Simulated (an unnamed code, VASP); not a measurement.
# Cross-check of SiO2 between VASP and the unnamed code, part 2 of 2

Aim: how closely do two programs agree when they are given the same cell, functional and k mesh? The cell is taken from a series of runs on this material, whose earlier steps may have relaxed, scaled, displaced or heated it; both programs get it as it stands.

VASP 6.6.1 and the unnamed code.

So far. Step 2 (VASP: single point, PBEsol): The run ends at a pressure of -0.37 GPa, with forces up to 0.011 eV/Å.

### Step 3. The unnamed code: single point, PBEsol

Level of this step: the unnamed code beside VASP: Kohn-Sham DFT, plane waves, PBEsol (unnamed code).

The unnamed code runs on its PAW soft_1 files.

The same cell, functional and mesh now go to the unnamed code, which takes its cutoff from its data sets.

The input, input.yaml:

```yaml
crystal:
  lattice:
    - [-4.45849133, 4.45849133, 4.45849133]
    - [4.45849133, -4.45849133, 4.45849133]
    - [4.45849133, 4.45849133, -4.45849133]
  atoms:
    - { symbol: Si, position: [0.75, 0.25, 0.5] }
    - { symbol: Si, position: [0.5, 0.25, 0.75] }
    - { symbol: Si, position: [0.25, 0.5, 0.75] }
    - { symbol: Si, position: [0.25, 0.75, 0.5] }
    - { symbol: Si, position: [0.75, 0.5, 0.25] }
    - { symbol: Si, position: [0.5, 0.75, 0.25] }
    - { symbol: O, position: [0.3264317829, 0.7066965759, 0.3264317829] }
    - { symbol: O, position: [0.7066965759, 0.3264317829, 0.3264317829] }
    - { symbol: O, position: [0.3264317829, 0.3264317829, 0.7066965759] }
    - { symbol: O, position: [0.380264793, 0.0, 0.6735682171] }
    - { symbol: O, position: [0.0, 0.380264793, 0.6735682171] }
    - { symbol: O, position: [0.619735207, 0.619735207, 0.2933034241] }
    - { symbol: O, position: [0.619735207, 0.2933034241, 0.619735207] }
    - { symbol: O, position: [0.0, 0.6735682171, 0.380264793] }
    - { symbol: O, position: [0.380264793, 0.6735682171, 0.0] }
    - { symbol: O, position: [0.6735682171, 0.0, 0.380264793] }
    - { symbol: O, position: [0.2933034241, 0.619735207, 0.619735207] }
    - { symbol: O, position: [0.6735682171, 0.380264793, 0.0] }
kpoints:
  mp_grid: { grid: [3, 3, 3] }
scf:
  occupations: { method: fixed }
hamiltonian:
  xc: pbesol
  pseudopotentials:
    kind: paw
    frozen_core: stored
    paw: { folder: soft_1 }
    xc_functional: pbe
output:
  forces: false
  stress: false
  efg: { quadrupole_moments_barn: { O: -0.02558 } }
```

The run is started by

```console
dft run input.yaml --threads 4 --pin off --max-ram 16384MiB --backend cpu --events-out ev --progress --plain --runs-dir out
```

Numbers of over 12 decimals in the logs are rounded to 6 here.

The log of the run:

```text
Engine: dft, aarch64-unknown-linux-gnu
Pseudopotentials: kind: paw
Pseudopotential: Si, paw, valence charge 4, recommended cutoff 420 eV (normal), soft_1/Si.paw
Pseudopotential: O, paw, valence charge 6, recommended cutoff 420 eV (normal), soft_1/O.paw
Functional definition: PBEsol
  exchange = pbesol_x
  correlation = pbesol_c
Crystal: 18 atoms, lattice volume = 354.506 Å³
Basis set: ecut = 420 eV, 6963 PW (Γ)
Bands: 66, of which v1, the nominal top of the filled ones, is band 48 counted from 1 (47 counted from 0)
Symmetry: 24 space group operations
Space group: I-43m (ITA 217), of the structure as read, at distance tolerance 7.1e-5 Å
k-points: 4 of 27 (time reversal used)
Non-local potential: Si, projectors of the file, l = 0: 2, l = 1: 2, l = 2: 1
Non-local potential: O, projectors of the file, l = 0: 2, l = 1: 2, l = 2: 1
PAW form: soft (Blöchl's): semilocal exchange-correlation on the pseudo side does not see the compensation charge
PAW frozen core: Si, as the file was generated: the input asks for it (`frozen_core: stored`)
PAW frozen core: O, as the file was generated: the input asks for it (`frozen_core: stored`)
PAW one-centre angular grid: Si, 110 points (default); XC on 64 Gauss nodes
PAW one-centre angular grid: O, 110 points (default); XC on 64 Gauss nodes
Initial density: superposition of atomic densities (chi_scale 0.1, normalization cell, long waves kept (reshape's long-wave potential 0.04 eV rms))
Initial wavefunctions: pseudopotential atomic-orbital guess
Functional: x = pbesol(κ = 0.804, μ = 0.123457), c = pbesol(β = 0.046)
SCF iter   1: F=—  HF=-10489.180658 eV  |F-HF|=—  |Δ(HF+E_count)|=         —  Δρ=1.00e-1  dr2=3.32e1  ethr=3.10e-3  ⟨swp⟩=5.0  Hψ=1142  notcnv=0  defer=62
preconditioner: auto → Resta (q_TF=auto, 2.194 Å⁻¹)  ε∞=2.2  [insulator: Δε(μ)=7.426 eV  Ē_g=17.775 eV  n_scr=54 (ndim 8)  ℏωp=19.3 eV  f_vac=0.322  ε∞_Penn≈2.2]
SCF iter   2: F=—  HF=-10479.985059 eV  |F-HF|=—  |Δ(HF+E_count)|=    9.20e0  Δρ=3.72e-2  dr2=1.90e0  ethr=3.10e-3  ⟨swp⟩=3.5  Hψ=676  notcnv=0  defer=63
SCF iter   3: F=—  HF=-10479.718167 eV  |F-HF|=—  |Δ(HF+E_count)|=   2.67e-1  Δρ=1.64e-2  dr2=5.76e-1  ethr=1.98e-3  ⟨swp⟩=3.0  Hψ=368  notcnv=0  defer=24
automatic band count: iteration 3 solves 56 bands in place of 66: the levels show a gap, and the empty bands left out lie too high to hold charge; the band table lists the bands solved (type scf.n_extra_bands for more)
SCF iter   4: F=—  HF=-10479.681559 eV  |F-HF|=—  |Δ(HF+E_count)|=   3.66e-2  Δρ=5.85e-3  dr2=7.98e-2  ethr=6.00e-4  ⟨swp⟩=2.2  Hψ=226  notcnv=0  defer=22
SCF iter   5: F=—  HF=-10479.678792 eV  |F-HF|=—  |Δ(HF+E_count)|=   2.77e-3  Δρ=1.03e-3  dr2=3.11e-3  ethr=8.31e-5  ⟨swp⟩=3.8  Hψ=360  notcnv=0  defer=22
SCF iter   6: F=—  HF=-10479.678529 eV  |F-HF|=—  |Δ(HF+E_count)|=   2.63e-4  Δρ=1.05e-4  dr2=4.58e-5  ethr=3.24e-6  ⟨swp⟩=4.0  Hψ=433  notcnv=0  defer=24
SCF iter   7: F=—  HF=-10479.678396 eV  |F-HF|=—  |Δ(HF+E_count)|=   1.33e-4  Δρ=1.53e-5  dr2=1.34e-6  ethr=4.77e-8  ⟨swp⟩=2.0  Hψ=338  notcnv=0  defer=22
SCF iter   8: F=-10479.678399 eV  HF=-10479.678398 eV  |F-HF|=5.98e-7  |Δ(HF+E_count)|=   2.23e-6  Δρ=3.45e-6  dr2=4.30e-8  ethr=1.04e-10  ⟨swp⟩=4.0  Hψ=730  notcnv=0
SCF 1 converged in 8 iterations: F = -10479.678399 eV  dr2 = 4.30e-8
  greatest PAW one-centre occupation: 0.858 electrons in one spin orbital (limit 2), on the O atom at site 16 (counted from 0), in its partial waves of l = 0
SCF converged after 8 iterations
Free energy (F): -10479.678399 eV
Harris-Foulkes:  -10479.678398 eV  (|F-HF|=5.98e-7)
Internal energy: -10479.678399 eV  (E = F + TS)
E sigma→0 (E₀):  -10479.678399 eV
Fermi energy:    -1.177165 eV
--- Per-component energies (eV) ---
  E_band       = -766.520871
  E_kinetic    = 2322.388448
  E_local      = -9649.012407  (includes V_loc(G=0)·N_el)
  E_nonlocal   = 757.901306
  E_hartree    = 3865.399760
  E_xc         = -1188.153749
  E_vxc        = -1380.914554  (∫ρ·V_xc dr)
  E_paw        = -4884.698450  (= ΣΔE_a)
  E_vpaw       = -547.680742  (= ΣTr[D̂ρ^β])
  E_aug_tail   = 0.010001  (compensation charges beyond the density's cutoff)
  E_ewald      = -1703.513308
  E_smearing   = -0.000000  (= −TS)
  E_closure    = 0.000000  (closes the sum)
  Σ components = -10479.678399   (vs F -10479.678399, Δ=0.00e0)
--- PAW observables at the nuclei: V_zz in 10²¹ V/m², potentials from the cell's mean, atoms counted from 1 ---
  atom   1  Si V_zz =    -0.717142   η = 0.0000   by run symmetry: allowed
            electrostatic potential = -1350.824633 V   contact ρ = none
  atom   2  Si V_zz =    -0.717142   η = 0.0000   by run symmetry: allowed
            electrostatic potential = -1350.824633 V   contact ρ = none
  atom   3  Si V_zz =    -0.717142   η = 0.0000   by run symmetry: allowed
            electrostatic potential = -1350.824633 V   contact ρ = none
  atom   4  Si V_zz =    -0.717142   η = 0.0000   by run symmetry: allowed
            electrostatic potential = -1350.824633 V   contact ρ = none
  atom   5  Si V_zz =    -0.717142   η = 0.0000   by run symmetry: allowed
            electrostatic potential = -1350.824633 V   contact ρ = none
  atom   6  Si V_zz =    -0.717142   η = 0.0000   by run symmetry: allowed
            electrostatic potential = -1350.824633 V   contact ρ = none
  atom   7  O  V_zz =   +10.184859   η = 0.0989   by run symmetry: allowed   C_q = -6.2996 MHz
            electrostatic potential = -614.923689 V   contact ρ = none
  atom   8  O  V_zz =   +10.184859   η = 0.0989   by run symmetry: allowed   C_q = -6.2996 MHz
            electrostatic potential = -614.923689 V   contact ρ = none
  atom   9  O  V_zz =   +10.184859   η = 0.0989   by run symmetry: allowed   C_q = -6.2996 MHz
            electrostatic potential = -614.923689 V   contact ρ = none
  atom  10  O  V_zz =   +10.184859   η = 0.0989   by run symmetry: allowed   C_q = -6.2996 MHz
            electrostatic potential = -614.923689 V   contact ρ = none
  atom  11  O  V_zz =   +10.184859   η = 0.0989   by run symmetry: allowed   C_q = -6.2996 MHz
            electrostatic potential = -614.923689 V   contact ρ = none
  atom  12  O  V_zz =   +10.184859   η = 0.0989   by run symmetry: allowed   C_q = -6.2996 MHz
            electrostatic potential = -614.923689 V   contact ρ = none
  atom  13  O  V_zz =   +10.184859   η = 0.0989   by run symmetry: allowed   C_q = -6.2996 MHz
            electrostatic potential = -614.923689 V   contact ρ = none
  atom  14  O  V_zz =   +10.184859   η = 0.0989   by run symmetry: allowed   C_q = -6.2996 MHz
            electrostatic potential = -614.923689 V   contact ρ = none
  atom  15  O  V_zz =   +10.184859   η = 0.0989   by run symmetry: allowed   C_q = -6.2996 MHz
            electrostatic potential = -614.923689 V   contact ρ = none
  atom  16  O  V_zz =   +10.184859   η = 0.0989   by run symmetry: allowed   C_q = -6.2996 MHz
            electrostatic potential = -614.923689 V   contact ρ = none
  atom  17  O  V_zz =   +10.184859   η = 0.0989   by run symmetry: allowed   C_q = -6.2996 MHz
            electrostatic potential = -614.923689 V   contact ρ = none
  atom  18  O  V_zz =   +10.184859   η = 0.0989   by run symmetry: allowed   C_q = -6.2996 MHz
            electrostatic potential = -614.923689 V   contact ρ = none
```

Wall time 3.1 s (4 threads of Arm Neoverse V1, shared host); peak memory 0.63 GiB.

Reading the cycles: dr2 is the Hartree energy of the density residual (eV), the measure of convergence; HF is the Harris–Foulkes estimate of the energy, which meets the free energy F at convergence.

### Step 4. Differences

Known differences besides the potentials themselves: fixed occupations in the unnamed code, narrow Gaussian smearing in VASP; the cutoff is 420 eV in the unnamed code and 520 eV in VASP. Total energies have different zeros and are not compared.

The two programs side by side:

| quantity | unnamed code | VASP | difference |
| --- | --- | --- | --- |
| gap on the k mesh (eV) | 5.703 | 5.699 | +0.004 |

A gap on the mesh is an upper bound, since the band edges may lie between its points.

### Step 5. Summary of results

| Item | Value |
| --- | --- |
| difference in gap on the k mesh (single point, PBEsol) | 0.0039 eV |

The difference in gap on the k mesh is 0.0039 eV (single point, PBEsol), within the 0.08 eV picked in this series as the mark of a large difference. Such differences can come from data sets, numerical settings and the points named under the comparisons, not from the functional's error against experiment.

[Lines on the potential files, build, host, timing and source positions are cut from VASP's logs without a mark.]

[Logs are printed without paths, hosts, clocks, repeated set-up lines and the standing remarks that a program may print on its own settings, such as how far it seeks lower states.]

[Hosts, paths, dates, database ids (printed as entryN), source tags and the programs' standing remarks are cut or masked in the printed files.]

[VASP runs that did not converge can be left out without a line of their own.]
